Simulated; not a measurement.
A plane-wave DFT run (scalar-relativistic PAW potentials unless the input names others): input and command.

```yaml
crystal:
  lattice:
    - [0.0, 2.0905020284, 2.0905020284]
    - [2.0905020284, 0.0, 2.0905020284]
    - [2.0905020284, 2.0905020284, 0.0]
  atoms:
    - { symbol: Ga, position: [0.0, 0.0, 0.0] }
    - { symbol: "N", position: [0.5, 0.5, 0.5] }
basis:
  ecutwfc: 420
kpoints:
  mp_grid: { grid: [14, 14, 14] }
hamiltonian:
  xc: lda
  pseudopotentials: { kind: nc }
scf:
  occupations: { method: gaussian, width: 0.02 }
  max_iter: 60
output:
  forces: true
  eigenvalues: true
  stress: true
magnetization:
  spin_polarized: true
  spin_orbit: true
```

```bash
dft run input.yaml --threads 2 --pin off --max-ram 5120MiB --backend cpu --events-out ev --progress --plain --runs-dir out
```

**Question.** What will the program do with this input?

**Answer.** The program refuses it, because of spin-orbit coupling on scalar files and without noncollinear: true (magnetization: not typed → {"spin_polarized": true, "spin_orbit": true}; hamiltonian.pseudopotentials: not typed → {"kind": "nc"}). Without those keys it is accepted.

Abridged log:
```
Error: 2 input errors — fix all and re-run
  1. inconsistent input (magnetization.spin_orbit, magnetization.noncollinear): true requires noncollinear: true — spin–orbit coupling acts on 2-spinor wavefunctions; set both flags
  2. inconsistent input (magnetization.spin_orbit, hamiltonian.pseudopotentials.kind): true requires a fully-relativistic hamiltonian.pseudopotentials.kind (nc_fr or paw_fr), or kind: all_electron without datasets and paw, which then solves Dirac's equation on LAPW. paw_fr resolves this project's PAW files (source: dft) by j as it reads them
```